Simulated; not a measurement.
The system is SrPd5.

```
CELL_PARAMETERS angstrom
5.38300 0.00000 0.00000
-2.69150 4.66181 0.00000
0.00000 0.00000 4.39200
ATOMIC_POSITIONS crystal
Pd 0.00000 0.50000 0.50000
Pd 0.50000 0.50000 0.50000
Pd 0.50000 0.00000 0.50000
Pd 0.66667 0.33333 0.00000
Pd 0.33333 0.66667 0.00000
Sr 0.00000 0.00000 0.00000
```

- Program: an electronic-structure code
- Task: single point
- Functional: PBE
- Potentials or basis: built-in PAW
- Cutoff: 420 eV (not typed: the program's choice for these potentials)
- k mesh: 6 × 6 × 6
- Occupations: fermi-dirac, width 0.05 eV
- Spin: no spin polarisation

On this cell: pressure 4.5 GPa; largest force under 0.003 eV/Å; band gap on the k mesh none (metal or under the smearing width).

The same run follows on a disturbed copy (atoms moved at random, drawn with an rms of 0.05 Å):

```
Pd Sr
1.0
     5.38300    0.00000    0.00000
    -2.69150    4.66181    0.00000
     0.00000    0.00000    4.39200
Pd Sr
5 1
Direct
  0.00689 0.50335 0.51679
  0.50433 0.49647 0.50464
  0.49413 0.00088 0.50505
  0.66207 0.33798 0.99650
  0.33314 0.65975 0.99890
  0.00623 0.99547 0.00720
```

Task: What does the disturbed cell give?

Result: The energy (extrapolated to zero smearing) moves by +13.7 meV/atom; pressure 5.0 GPa; largest force 0.893 eV/Å; band gap on the k mesh none (metal or under the smearing width).

Forces on the atoms (eV/Å):
```
Pd  -0.263 -0.372 -0.768
Pd  -0.398  0.423 -0.306
Pd   0.414 -0.108 -0.264
Pd   0.379 -0.169  0.697
Pd   0.162  0.141  0.602
Sr  -0.294  0.084  0.039
```

Stress tensor (GPa, compression positive):
```
4.60 0.05 0.22
0.05 4.68 0.05
0.22 0.05 5.70
```

Cost: of two timed runs behind this (PBE single point; inputs of 6 atoms), the shorter needed 7.4 s of wall time and the longer 40 s, on 2 threads of Arm Neoverse V1. Launch command: `dft run input.yaml --threads 2 --pin off --max-ram 5120MiB --backend cpu --events-out ev --progress --plain --runs-dir out`. The hosts were shared, and the program was a development build.
